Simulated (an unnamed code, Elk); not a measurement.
Convergence of Rh

```
CELL_PARAMETERS angstrom
0.00000 1.90155 1.90155
1.90155 0.00000 1.90155
1.90155 1.90155 0.00000
ATOMIC_POSITIONS crystal
Rh 0.00000 0.00000 0.00000
```

Conventional cell: a = 3.803 Å, b = 3.803 Å, c = 3.803 Å, α = 90.00°, β = 90.00°, γ = 90.00°. Around Rh (atom 1) lie 12 Rh at 2.69 Å.

The geometry is COD entry 9008482, unchecked; take it as a test cell.

Sphere radii of the base run: Rh 2.34 bohr.

Theory: DFT, PBE, all-electron APW+lo, Dirac cores, scalar-relativistic bands in Elk 11.2.3 with local patches.

Numerical set-up: a Γ-centred 15×15×15 k mesh, Fermi–Dirac smearing of 0.0544 eV, R·Kmax = 8 on the mean sphere radius, lmax = 10, no spin polarisation; the unnamed code's LAPW agrees with Elk's plain run of this crystal in finding no gap (where the two part, Elk's levels and gaps are left out). One setting is then changed at a time.

```csv
lmaxo,free energy less the base's (meV/atom),Rh 1s below the Fermi level (eV),charge in the sphere of Rh (e),loops,basis size at Γ
7 (base),0.0,23023.27,43.329,17,77
4,3.6,23023.26,43.321,17,77
5,3.3,23023.27,43.324,17,77
9,?,23023.27,43.329,17,77
```

(1) Give the missing entry: row "9", column "free energy less the base's (meV/atom)".

Results:

(1) -0.5.

Wall times: unnamed code, 13 s, on one thread of Arm Neoverse N1 or Intel Xeon Platinum 8488C (Sapphire Rapids), where recorded. Each time covers all that its run computed. Some hosts were shared with other jobs. The unnamed code was a development build.
